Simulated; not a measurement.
**AlGaN2: an axial (c/a) deformation path**

The task, for AlGaN2: look for other minima along an axial (c/a) path.

Method: DFT LDA, scalar-relativistic, plane waves, PAW.

## Step 1: Starting point

It takes space group P3m1 (No. 156, trigonal). The conventional cell has a = 3.145 Å, b = 3.145 Å, c = 5.097 Å, α = 90.00°, β = 90.00°, γ = 120.00°. Around Al (site symmetry 3m) lie 4 N at 1.89 to 1.90 Å. Around Ga (site symmetry 3m) lie 4 N at 1.93 to 1.96 Å. Around N (site symmetry 3m) lie 3 Al at 1.90 Å and 1 Ga at 1.96 Å. N (site symmetry 3m) has 1 Al at 1.89 Å and 3 Ga at 1.93 Å as nearest neighbours.

Structure file:

```cif
data_structure
_symmetry_space_group_name_H-M 'P 1'
_symmetry_Int_Tables_number 1
_cell_length_a 3.1453
_cell_length_b 3.1453
_cell_length_c 5.0969
_cell_angle_alpha 90.000
_cell_angle_beta 90.000
_cell_angle_gamma 120.000
_cell_volume 43.67
loop_
_atom_site_label
_atom_site_type_symbol
_atom_site_fract_x
_atom_site_fract_y
_atom_site_fract_z
_atom_site_occupancy
Al1 Al 0.00000 0.00000 0.99926 1
Ga1 Ga 0.66667 0.33333 0.49717 1
N1 N 0.66667 0.33333 0.11180 1
N2 N 0.00000 0.00000 0.62816 1
```

It goes back to an entry of the Materials Project, which need not be the stable form.

No relaxation comes first: the listed cell is the starting point.

## Step 2: Setting up an axial (c/a) deformation path

At fixed volume and fractional coordinates, lengths along (0.000, 0.000, 1.000) are scaled against those across it; ρ is that ratio over its starting value.

## Step 3: At ρ = 0.850

input.yaml reads:

```yaml
crystal:
  lattice:
    - [3.3203716969, 0.0, 0.0]
    - [-1.6601858484, 2.8755262395, 0.0]
    - [0.0, 0.0, 4.573529968]
  atoms:
    - { symbol: Al, position: [0.0, 0.0, 0.99926377] }
    - { symbol: Ga, position: [0.6666666667, 0.3333333333, 0.49717421] }
    - { symbol: "N", position: [0.6666666667, 0.3333333333, 0.11180364] }
    - { symbol: "N", position: [0.0, 0.0, 0.62815839] }
basis:
  ecutwfc: 420
kpoints:
  mp_grid: { grid: [9, 9, 6] }
hamiltonian:
  xc: lda
scf:
  occupations: { method: gaussian, width: 0.05 }
output:
  forces: true
  stress: true
  eigenvalues: true
```

On the command line:

```console
> dft run input.yaml --threads 1 --pin off --max-ram 1228MiB --backend cpu --events-out ev --progress --plain --runs-dir out
```

## Step 4: Point ρ = 1.200

Changes to input.yaml since step 3:

```diff
@@ -2,5 +2,5 @@
   lattice:
-    - [3.3203716969, 0.0, 0.0]
-    - [-1.6601858484, 2.8755262395, 0.0]
-    - [0.0, 0.0, 4.573529968]
+    - [2.9598242891, 0.0, 0.0]
+    - [-1.4799121445, 2.5632830251, 0.0]
+    - [0.0, 0.0, 5.7556327624]
   atoms:
```

## Step 5: At ρ = 0.920

Changes to input.yaml since step 4:

```diff
@@ -2,5 +2,5 @@
   lattice:
-    - [2.9598242891, 0.0, 0.0]
-    - [-1.4799121445, 2.5632830251, 0.0]
-    - [0.0, 0.0, 5.7556327624]
+    - [3.233928418, 0.0, 0.0]
+    - [-1.616964209, 2.800664164, 0.0]
+    - [0.0, 0.0, 4.821299716]
   atoms:
```

## Step 6: ρ = 1.100

Changes to input.yaml since step 5:

```diff
@@ -2,5 +2,5 @@
   lattice:
-    - [3.233928418, 0.0, 0.0]
-    - [-1.616964209, 2.800664164, 0.0]
-    - [0.0, 0.0, 4.821299716]
+    - [3.0469274735, 0.0, 0.0]
+    - [-1.5234637367, 2.6387165955, 0.0]
+    - [0.0, 0.0, 5.4312613592]
   atoms:
```

(Steps that only read results are left out.)

Q: Predict the outcome of this session. Wanted: highest point.

The runs gave:

| quantity | value |
| --- | --- |
| highest point | 266.6 meV/atom at ρ = 1.200 |

In words: No sampled point lies below the undisturbed cell. No further minimum shows among the sampled points. The gap on the mesh stays between 1.36 and 2.89 eV.

Cost: 4 of the runs behind this (LDA single point; inputs of 4 atoms) took 4.3 to 4.8 s of wall time each, on one thread of Intel Xeon Platinum 8488C (Sapphire Rapids). The hosts were shared with other jobs. The program was a development build.
